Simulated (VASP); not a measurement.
# TiB: single point with PBE

Crystal: TiB.

```
CELL_PARAMETERS angstrom
0.00000 2.10100 2.10100
2.10100 0.00000 2.10100
2.10100 2.10100 0.00000
ATOMIC_POSITIONS crystal
Ti 0.83244 0.72252 0.72252
B 0.00000 0.00000 0.00000
```

The cell isn't the ideal one: all Ti atoms moved -0.200 Å, as atom 1 towards its neighbour atom 2 (B) at 1.820 Å.

```json
{
 "Program": "VASP 6.6.1",
 "Task": "single point",
 "Functional": "PBE",
 "Potentials or basis": "VASP PAW PBE potentials, release 64 (Ti_sv, B)",
 "Cutoff": "520 eV",
 "k mesh": "20 × 20 × 20",
 "Occupations": "gaussian, width 0.15 eV",
 "Spin": "no spin polarisation",
 "Dipole correction": "no",
 "Further INCAR settings": "ALGO = Fast; EDIFF = 1e-06; NBANDS = 14"
}
```

```
Pressure               : 120.8 GPa
Largest force          : 2.383 eV/Å
Band gap on the k mesh : none (metal or under the smearing width)
```

Forces on the atoms (eV/Å):
```
Ti   1.376 -1.376 -1.376
B   -1.376  1.376  1.376
```

Stress tensor (GPa, compression positive):
```
120.78  28.94  28.94
 28.94 120.78 -28.94
 28.94 -28.94 120.78
```

Levels at points of the mesh, in eV from the Fermi level:
```
           k point  band 4  band 5  band 6  band 7  band 8  band 9  band 10  band 11  band 12  band 13
(0.00, 0.00, 0.00)  -30.91   -9.08   -2.21   -2.21   -1.33    3.21     3.21     9.52    13.23    13.98
(0.50, 0.00, 0.00)  -31.22   -5.89   -2.87   -1.98   -1.98    4.21     4.21     7.05    11.79    11.79
(0.00, 0.50, 0.00)  -31.03   -5.59   -2.44   -1.44   -0.52    3.61     4.21     5.68     9.06     9.56
(0.50, 0.50, 0.00)  -31.25   -4.96   -4.17    0.71    1.64    2.41     4.65     5.70     6.41     7.75
```

Wall time 3.4 min on 1 thread of Intel(R) Xeon(R) Platinum 8559C (Emerald Rapids), with other jobs on the host, peak memory 0.32 GiB.

Caveat: the pressure on the cell as given is tens of GPa; forces of over 1 eV/Å show positions far from the minimum, so gaps and moduli don't describe the material at rest.
